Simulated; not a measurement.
# CaH2O2: course of a relaxation

Computed with an electronic-structure code, DFT PBE+D3(BJ), scalar-relativistic, plane waves, PAW. Settings: 420 eV cutoff, 6×6×6 k-mesh, Gaussian smearing of 0.02 eV, no spin polarisation.

What was changed: uniaxial strain along c, with a, b and atoms relaxed: +1.5 %.

Command:

```bash
dft run input.yaml --threads 1 --pin off --max-ram 2560MiB --backend cpu --events-out ev --progress --plain --runs-dir out
```

Input:

```yaml
crystal:
  lattice:
    - [3.5732540236, 0.0, 0.0]
    - [-1.7866270118, 3.0945287586, 0.0]
    - [0.0, 0.0, 4.8477193381]
  atoms:
    - { symbol: Ca, position: [0.0, 0.0, 0.0] }
    - { symbol: H, position: [0.3333333333, 0.6666666667, 0.5571057427] }
    - { symbol: H, position: [0.6666666667, 0.3333333333, 0.4428942573] }
    - { symbol: O, position: [0.3333333333, 0.6666666667, 0.7603910677] }
    - { symbol: O, position: [0.6666666667, 0.3333333333, 0.2396089323] }
basis:
  ecutwfc: 420
kpoints:
  mp_grid: { grid: [6, 6, 6] }
hamiltonian:
  xc: pbe
  dispersion: d3bj
scf:
  occupations: { method: gaussian, width: 0.02 }
output:
  forces: true
  stress: true
  eigenvalues: true
  write_density: true
  write_potential: true
  elf: true
  volumetric_format: npy
relax:
  adjacent_minimum: "off"
  f_tol: 0.008
  max_steps: 40
  cell: { stress_tol: 0.015, fix: [c, angles] }
```

F is the free energy. Steps run on the plane waves of an earlier cell, but the last one, and at times one on the way, on a freshly chosen basis, so a repeated geometry can differ a little in energy. The held parts of the cell keep their stress, so P needn't end at zero.

Steps:

```csv
step,F − F(1) (eV),largest force component (eV/Å),V (Å³/atom),P (GPa)
1,0.0000,0.659,10.721,-1.55
2,-0.0062,0.294,10.823,-0.49
3,-0.0097,0.005,10.765,-0.21
4,-0.0098,0.000,10.762,-0.22
5,-0.0106,0.001,10.762,-0.19
6,-0.0105,0.001,10.772,-0.22
7,-0.0105,0.001,10.772,-0.22
```

Relaxed structure:

```yaml
crystal:
  lattice:
    - [3.58174, 0.00000, 0.00000]
    - [-1.79087, 3.10187, 0.00000]
    - [0.00000, 0.00000, 4.84772]
  atoms:
    - { symbol: Ca, position: [0.00000, 0.00000, 0.00000] }
    - { symbol: H, position: [0.33333, 0.66667, 0.56228] }
    - { symbol: H, position: [0.66667, 0.33333, 0.43772] }
    - { symbol: O, position: [0.33333, 0.66667, 0.76254] }
    - { symbol: O, position: [0.66667, 0.33333, 0.23746] }
```

Symmetry: P-3m1, No. 164, trigonal system. Conventional cell: a = 3.582 Å, b = 3.582 Å, c = 4.848 Å, α = 90.00°, β = 90.00°, γ = 120.00°. Ca (site symmetry -3m) is surrounded by 6 O at 2.37 Å. H (site symmetry 3m) has 1 O at 0.97 Å as nearest neighbours. O (site symmetry 3m) has 1 H at 0.97 Å as nearest neighbours.

The run converged. The run took 22 s on 1 thread of Arm Neoverse V2, on a shared host, peak memory 0.35 GiB.